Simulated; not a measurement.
# CdBiClO2: a O atom hops into a vacancy

One O atom is taken out of a 1×2×1 supercell of CdBiClO2. How high is the barrier for its neighbour O3, 2.78 Å away, to move into the hole? The program relaxes both ends, then the band.

Program: an electronic-structure code. Level of theory: DFT PBE, plane waves, PAW, scalar-relativistic, no spin polarisation. These are calculated values, not measurements.

## (1) The system as given

The cell holds 19 atoms (Bi4Cd4Cl4O7): a = 7.608 Å, b = 8.301 Å, c = 6.075 Å, α = 90.00°, β = 101.53°, γ = 90.00°.

The empty site lies at (4.05, -1.04, 2.65) Å, and O3 starts at (2.33, 1.03, 3.32) Å. All atoms were shaken by about 0.02 Å to break the symmetry.

Its coordinates follow in the input file.

## (2) The band

crystal.atoms is the first end and neb.final_atoms the second, which differs in O3 alone.

File input.yaml:

```yaml
crystal:
  lattice:
    - [7.60760801, 0.0, 0.0]
    - [0.0, 8.30101344, 0.0]
    - [-1.21422148, 0.0, 5.95263895]
  atoms:
    - { symbol: O, position: [0.86793231, 0.12323123, 0.50935578] }
    - { symbol: O, position: [0.13408029, 0.37583955, 0.49041169] }
    - { symbol: O, position: [0.39576017, 0.12429223, 0.55793897] }
    - { symbol: O, position: [0.59552188, 0.37683689, 0.44245514] }
    - { symbol: Cl, position: [0.81794825, 0.37653789, 0.04022276] }
    - { symbol: Cl, position: [0.17705262, 0.12576753, 0.95912441] }
    - { symbol: Cd, position: [0.91522696, 0.37905078, 0.66082758] }
    - { symbol: Cd, position: [0.09399986, 0.12695181, 0.33793166] }
    - { symbol: Bi, position: [0.59751959, 0.12696351, 0.31028577] }
    - { symbol: Bi, position: [0.40856336, 0.37506073, 0.69133332] }
    - { symbol: O, position: [0.86037433, 0.62365308, 0.51077545] }
    - { symbol: O, position: [0.13472889, 0.87210343, 0.49109053] }
    - { symbol: O, position: [0.39984912, 0.62200077, 0.54791492] }
    - { symbol: Cl, position: [0.81490612, 0.8744755, 0.03507207] }
    - { symbol: Cl, position: [0.18348511, 0.61909251, 0.96382396] }
    - { symbol: Cd, position: [0.9102034, 0.87538866, 0.66140356] }
    - { symbol: Cd, position: [0.09110382, 0.62673068, 0.33818283] }
    - { symbol: Bi, position: [0.59529844, 0.62994749, 0.31245978] }
    - { symbol: Bi, position: [0.40616678, 0.87936439, 0.69127563] }
kpoints:
  mp_grid: { grid: [2, 2, 3] }
magnetization:
  spin_polarized: false
scf:
  occupations: { method: fermi_dirac, width: 0.1 }
hamiltonian:
  pseudopotentials: { kind: paw }
  xc: pbe
basis:
  ecutwfc: 420
neb:
  images: 3
  relax_end_points: true
  climbing: true
  f_tol: 0.1
  max_iterations: 40
  order_check: false
  final_atoms:
    - { symbol: O, position: [0.86793231, 0.12323123, 0.50935578] }
    - { symbol: O, position: [0.13408029, 0.37583955, 0.49041169] }
    - { symbol: O, position: [0.6030884, -0.12588637, 0.44504175] }
    - { symbol: O, position: [0.59552188, 0.37683689, 0.44245514] }
    - { symbol: Cl, position: [0.81794825, 0.37653789, 0.04022276] }
    - { symbol: Cl, position: [0.17705262, 0.12576753, 0.95912441] }
    - { symbol: Cd, position: [0.91522696, 0.37905078, 0.66082758] }
    - { symbol: Cd, position: [0.09399986, 0.12695181, 0.33793166] }
    - { symbol: Bi, position: [0.59751959, 0.12696351, 0.31028577] }
    - { symbol: Bi, position: [0.40856336, 0.37506073, 0.69133332] }
    - { symbol: O, position: [0.86037433, 0.62365308, 0.51077545] }
    - { symbol: O, position: [0.13472889, 0.87210343, 0.49109053] }
    - { symbol: O, position: [0.39984912, 0.62200077, 0.54791492] }
    - { symbol: Cl, position: [0.81490612, 0.8744755, 0.03507207] }
    - { symbol: Cl, position: [0.18348511, 0.61909251, 0.96382396] }
    - { symbol: Cd, position: [0.9102034, 0.87538866, 0.66140356] }
    - { symbol: Cd, position: [0.09110382, 0.62673068, 0.33818283] }
    - { symbol: Bi, position: [0.59529844, 0.62994749, 0.31245978] }
    - { symbol: Bi, position: [0.40616678, 0.87936439, 0.69127563] }
```

On the command line:

```sh
$ dft run input.yaml --threads 4 --pin off --max-ram 8192MiB --backend cpu --events-out ev --progress --plain --runs-dir out
```

What it wrote, shortened:

```text
Warning: neb: disabling space-group detection — the band's intermediate images generally break the endpoint symmetry, so no spatial operation reduces the k-mesh or symmetrises the density, except that a semilocal band can use its path's symmetry ahead of convergence; time reversal is [...]
Warning: RAYON_NUM_THREADS=4 ignored (pool sized by the plan → 4); use --threads N
[...]
Pseudopotentials: kind: paw
Pseudopotential: O, paw, valence charge 6, recommended cutoff 420 eV (normal), O.paw
Pseudopotential: Cl, paw, valence charge 7, recommended cutoff 420 eV (normal), Cl.paw
Pseudopotential: Cd, paw, valence charge 20, recommended cutoff 420 eV (normal), Cd.paw
Pseudopotential: Bi, paw, valence charge 15, recommended cutoff 420 eV (normal), Bi.paw
Functional definition: PBE
[...]
parallel-image band execution: 3 concurrent image workers
NEB image 0
Crystal: 19 atoms, lattice volume = 375.914 Å³
Basis set: ecut = 420 eV, 7349 PW (Γ), exchange–correlation on 108×120×90 points (8 copies of the dense FFT grid, shifted against one another)
Bands: 126, of which v1, the nominal top of the filled ones, is band 105 counted from 1 (104 counted from 0)
Symmetry: 1 space group operations
k-points: 8 of 12 (time reversal used)
[...]
SCF iter   1: F=—  HF=-90896.366673 eV  |F-HF|=—  |Δ(HF+E_count)|=         —  Δρ=3.83e-3  dr2=1.10e-1  ethr=1.77e-3  ⟨swp⟩=6.1  Hψ=3632  notcnv=0  defer=6
[...]
NSCF: frozen V_eff on 8 k-points
NEB image 4
[...]
NSCF: frozen V_eff on 8 k-points
NEB end point (image 0): max|allowed force component| = 1.338e0 eV/Å (the criterion of neb.relax_end_points is 2.000e-2)
NEB end point (image 4): max|allowed force component| = 1.556e0 eV/Å (the criterion of neb.relax_end_points is 2.000e-2)
NEB image 0, for its relaxation
[...]
NEB image 0, for its relaxation
[...]
NEB image 0, for its relaxation
[...]
NEB image 0, for its relaxation
[...]
NEB image 0, for its relaxation
SCF iter   1: F=—  HF=-90896.884171 eV  |F-HF|=—  |Δ(HF+E_count)|=         —  Δρ=3.21e-3  dr2=2.59e-2  ethr=1.63e-4  ⟨swp⟩=5.0  Hψ=2679  notcnv=0  defer=38
[...]
```

## (3) More of the same log

Output, continued, shortened:

```text
SCF iter   2: F=—  HF=-90896.878014 eV  |F-HF|=—  |Δ(HF+E_count)|=   6.16e-3  Δρ=1.52e-3  dr2=4.50e-3  ethr=1.23e-5  ⟨swp⟩=3.0  Hψ=2127  notcnv=0  defer=35
[...]
NEB image 0, for its relaxation
[...]
NEB image 0, for its relaxation
[...]
NEB image 0, for its relaxation
[...]
NEB image 0
[...]
NSCF: frozen V_eff on 8 k-points
NEB end point (image 0): relaxed in 63 SCF iterations, 0.542349 eV lower, largest move of an atom 0.310 Å; not tested for a saddle point
NEB image 4, for its relaxation
[...]
NEB image 4, for its relaxation
[...]
NEB image 4, for its relaxation
[...]
NEB image 4, for its relaxation
[...]
NEB image 4, for its relaxation
[...]
NEB image 4, for its relaxation
[...]
NEB image 4, for its relaxation
SCF iter   1: F=—  HF=-90896.891110 eV  |F-HF|=—  |Δ(HF+E_count)|=         —  Δρ=1.60e-3  dr2=7.76e-3  ethr=1.50e-5  ⟨swp⟩=5.0  Hψ=2522  notcnv=0  defer=47
[...]
```

## (4) More of the same log

Output, continued, shortened:

```text
SCF iter   2: F=—  HF=-90896.889129 eV  |F-HF|=—  |Δ(HF+E_count)|=   1.98e-3  Δρ=7.41e-4  dr2=1.12e-3  ethr=3.69e-6  ⟨swp⟩=2.0  Hψ=1347  notcnv=0  defer=47
[...]
NEB image 4, for its relaxation
[...]
NEB image 4, for its relaxation
[...]
NEB image 4
[...]
NSCF: frozen V_eff on 8 k-points
NEB end point (image 4): relaxed in 72 SCF iterations, 0.552186 eV lower, largest move of an atom 0.330 Å; not tested for a saddle point
NEB image 1
[...]
NEB image 2
[...]
NEB image 3
[...]
SCF iter  10: F=-90893.798481 eV  HF=-90893.798481 eV  |F-HF|=7.35e-8  |Δ(HF+E_count)|=   1.68e-7  Δρ=3.48e-6  dr2=6.93e-8  ethr=4.76e-11  ⟨swp⟩=3.0  Hψ=3903  notcnv=0
[...]
NEB iter   1: max|band force component| = 1.431e1 eV/Å  barrier→ = 7.8066 eV  barrier← = 7.8073 eV  Δτ_max = 0.1998 Å  (52 SCF iters)
[...]
    - { symbol: Bi, position: [0.6086286801021832, 0.14036285876232774, 0.27559766244400274] }
    - { symbol: Bi, position: [0.424026035331838, 0.3871780384400192, 0.7323889084439298] }
    - { symbol: O, position: [0.8386575632966815, 0.6291200433868391, 0.482886549510426] }
    - { symbol: O, position: [0.14019380576012935, 0.8780323680624976, 0.5034284277239565] }
    - { symbol: O, position: [0.41688680847917925, 0.6294474767338168, 0.5529030385364805] }
    - { symbol: Cl, position: [0.7931498224322281, 0.8717921790754622, 0.024737250795515416] }
    - { symbol: Cl, position: [0.15657700409878952, 0.6367516909851123, 0.9581978157758311] }
    - { symbol: Cd, position: [0.8867810324954765, 0.8752935784025071, 0.6464257888345145] }
    - { symbol: Cd, position: [0.09670809677258303, 0.6222740421098796, 0.35047547356449726] }
    - { symbol: Bi, position: [0.5752251133602468, 0.6145680609886592, 0.26284750262883877] }
    - { symbol: Bi, position: [0.3910332707777148, 0.8577614047909196, 0.7272541424522915] }
```

Wall time 7.7 min (4 threads of Arm Neoverse V2, shared host); peak memory 2.2 GiB.

## (5) What the band shows

The 3 inner images lie between the fixed ends 0 and 4. Energy is taken from image 0, and the path length is the program's own coordinate along the band.

| image | path (Å) | energy (eV) | O3 x y z (Å) | band force (eV/Å) |
| --- | --- | --- | --- | --- |
| 0 | 0.000 | 0.0000 | 2.39 1.11 3.18 | - |
| 1 | 1.007 | 0.5268 | 2.74 0.72 3.25 | 0.075 |
| 2* | 2.015 | 1.2078 | 3.24 0.01 3.04 | 0.037 |
| 3 | 3.026 | 0.5193 | 3.69 -0.71 2.78 | 0.040 |
| 4 | 4.037 | -0.0007 | 4.03 -1.12 2.76 | - |

The star marks the climbing image.

image, energy (eV) and a bar:
```
        0      0.000 
        1      0.527 #############
        2      1.208 ##############################
        3      0.519 #############
        4     -0.001
```

How the highest energy settled:

| iteration | highest image above image 0 (eV) | largest band force (eV/Å) |
| --- | --- | --- |
| 1 | 7.8066 | 14.307 |
| 2 | 3.3736 | 5.853 |
| 3 | 1.9703 | 2.722 |
| 4 | 1.4825 | 1.158 |
| 5 | 1.3156 | 0.396 |
| 6 | 1.2426 | 0.245 |
| 7 | 1.2214 | 0.160 |
| 8 | 1.2096 | 0.100 |
| 9 | 1.2078 | 0.075 |

The band as a trajectory file:

```xyz
19
Lattice="7.608 0.000 0.000 0.000 8.301 0.000 -1.214 0.000 5.953" Properties=species:S:1:pos:R:3 pbc="T T T" image=0 dE=0.0000
O     5.821    0.933    3.113
O     0.422    3.117    2.939
O     2.388    1.111    3.180
O     3.999    3.115    2.684
Cl    6.105    3.118    0.253
Cl    0.271    1.012    5.740
Cd    6.023    3.116    3.930
Cd    0.235    1.043    2.015
Bi    4.120    0.972    1.823
Bi    2.222    3.117    4.120
O     5.821    5.298    3.113
O     0.573    7.267    2.868
O     2.392    5.123    3.182
Cl    6.095    7.267    0.234
Cl    0.273    5.226    5.740
Cd    6.353    7.266    4.144
Cd    0.236    5.191    2.015
Bi    4.121    5.254    1.823
Bi    2.442    7.268    3.943
19
Lattice="7.608 0.000 0.000 0.000 8.301 0.000 -1.214 0.000 5.953" Properties=species:S:1:pos:R:3 pbc="T T T" image=1 dE=0.5268
O     5.924    1.026    2.999
O     0.578    3.054    2.988
O     2.742    0.716    3.250
O     3.906    3.075    2.645
Cl    6.263    3.015    0.227
Cl    0.391    1.041    5.791
Cd    6.069    3.137    3.868
Cd    0.396    1.009    2.073
Bi    4.227    1.084    1.720
Bi    2.347    3.097    4.177
O     5.852    5.178    2.941
O     0.466    7.255    2.992
O     2.435    5.159    3.283
Cl    6.063    7.268    0.155
Cl    0.124    5.252    5.710
Cd    5.981    7.245    3.861
Cd    0.309    5.150    2.058
Bi    4.080    5.376    1.717
Bi    2.187    7.159    4.235
19
Lattice="7.608 0.000 0.000 0.000 8.301 0.000 -1.214 0.000 5.953" Properties=species:S:1:pos:R:3 pbc="T T T" image=2 dE=1.2078
O     5.948    1.034    2.956
O     0.592    3.102    3.059
O     3.239    0.007    3.037
O     3.893    3.085    2.638
Cl    6.355    2.980    0.228
Cl    0.411    1.056    5.819
Cd    6.080    3.164    3.851
Cd    0.416    1.057    2.094
Bi    4.296    1.165    1.641
Bi    2.337    3.214    4.360
O     5.794    5.222    2.874
O     0.455    7.289    2.997
O     2.500    5.225    3.291
Cl    6.004    7.237    0.147
Cl    0.028    5.286    5.704
Cd    5.961    7.266    3.848
Cd    0.310    5.166    2.086
Bi    4.057    5.102    1.565
Bi    2.092    7.120    4.329
19
Lattice="7.608 0.000 0.000 0.000 8.301 0.000 -1.214 0.000 5.953" Properties=species:S:1:pos:R:3 pbc="T T T" image=3 dE=0.5193
O     5.930    1.068    2.965
O     0.542    3.137    2.992
O     3.693   -0.708    2.776
O     3.967    3.172    2.651
Cl    6.261    3.024    0.222
Cl    0.349    1.033    5.796
Cd    6.091    3.173    3.887
Cd    0.399    1.069    2.078
Bi    4.188    1.144    1.744
Bi    2.316    2.937    4.213
O     5.823    5.261    2.952
O     0.478    7.292    2.954
O     2.479    5.233    3.289
Cl    6.022    7.258    0.178
Cl    0.128    5.259    5.707
Cd    5.990    7.308    3.874
Cd    0.324    5.186    2.067
Bi    4.055    5.215    1.767
Bi    2.162    7.197    4.243
19
Lattice="7.608 0.000 0.000 0.000 8.301 0.000 -1.214 0.000 5.953" Properties=species:S:1:pos:R:3 pbc="T T T" image=4 dE=-0.0007
O     5.824    1.033    3.083
O     0.577    3.012    2.836
O     4.025   -1.124    2.759
O     3.988    3.162    2.777
Cl    6.112    3.071    0.213
Cl    0.307    1.054    5.717
Cd    6.157    3.103    3.940
Cd    0.046    1.040    1.807
Bi    3.957    1.024    2.003
Bi    2.260    3.117    4.135
O     5.974    5.170    3.015
O     0.574    7.374    2.836
O     2.398    5.194    3.262
Cl    6.128    7.293    0.207
Cl    0.294    5.178    5.696
Cd    6.165    7.253    3.934
Cd    0.373    5.199    2.020
Bi    4.176    5.178    1.830
Bi    2.291    7.408    4.116
```

## (6) Outcome

| quantity | value |
| --- | --- |
| relaxation of the ends | 0.542 eV lower, moves up to 0.31 Å; 0.552 eV lower, moves up to 0.33 Å |
| barrier forwards | 1.21 eV |
| barrier backwards | 1.21 eV |
| second end relative to first | -0.001 eV |
| highest image | 2 of 0 to 4, climbing |
| band iterations | 9 |

What this shows: The top lies 1.21 eV above the first end, or 47 kT at room temperature, which at an assumed attempt frequency of 10^13 s⁻¹ means a rate near 10^-7 s⁻¹. The ends differ by 1 meV at most. The input switches the test of curvatures off, so the top was not shown to be a first-order saddle. The cell of 19 atoms is small, so the barrier is not converged with size.
